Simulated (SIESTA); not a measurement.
ZrS2 in SIESTA: convergence with Tolerance

ZrS2:

```
Zr S
1.0
     3.69138    0.00000    0.00000
    -1.84569    3.19683    0.00000
     0.00000    0.00000    6.04108
Zr S
1 2
Direct
  0.00233 0.00147 0.00065
  0.32714 0.66818 0.24361
  0.67227 0.34663 0.75504
```

The cell is a database's computed one.

The cell isn't the ideal one: atoms moved at random, drawn with an rms of 0.05 Å.

| Item | Value |
| --- | --- |
| Program | SIESTA 5.4.2 |
| Task | single point |
| Functional | LDA |
| Potentials or basis | PseudoDojo 0.4 standard (LDA files) |
| Basis | DZP (energy shift 0.003 Ry; two zetas on semicore shells) |
| Grid cutoff | 800 Ry |
| Energy shift | 0.003 Ry |
| k mesh | 6 × 6 × 4 |
| Occupations | fermi-dirac, width 0.05 eV |
| Spin | no spin polarisation |

These are the settings of the first run; the series varies Tolerance, with any setting tied to it.

Hardware: 1 thread of Arm Neoverse V2, with other jobs on the host.

```csv
Tolerance,"energy less the tightest run, at zero smearing (meV/atom)",pressure (GPa),largest force (eV/Å),gap on the mesh (eV),SCF cycles,CPU time (s),peak memory (GiB)
0.1,7.85,-5.20,0.421,0.781,3,25,0.38
0.01,0.07,-5.32,0.496,0.681,5,30,0.38
0.001,0.00,-5.36,0.488,0.668,8,37,0.38
0.0001,0.00,-5.36,0.489,0.669,11,44,0.38
1e-05,0.00,-5.36,0.489,0.669,11,44,0.38
1e-06,0.00,-5.36,0.489,0.669,12,47,0.38
```

Against the tightest run, the energy stays within 1 meV/atom from 0.01 on; the pressure stays within 0.1 GPa from 0.01 on; the largest force stays within 0.005 eV/Å from 0.001 on; the gap on the mesh stays within 0.01 eV from 0.001 on. The tightest run that finished is the yardstick and may itself not be fully converged.

Caveat, for the tightest run too: the basis of atomic orbitals isn't converged, which shifts pressures, moduli and gaps.
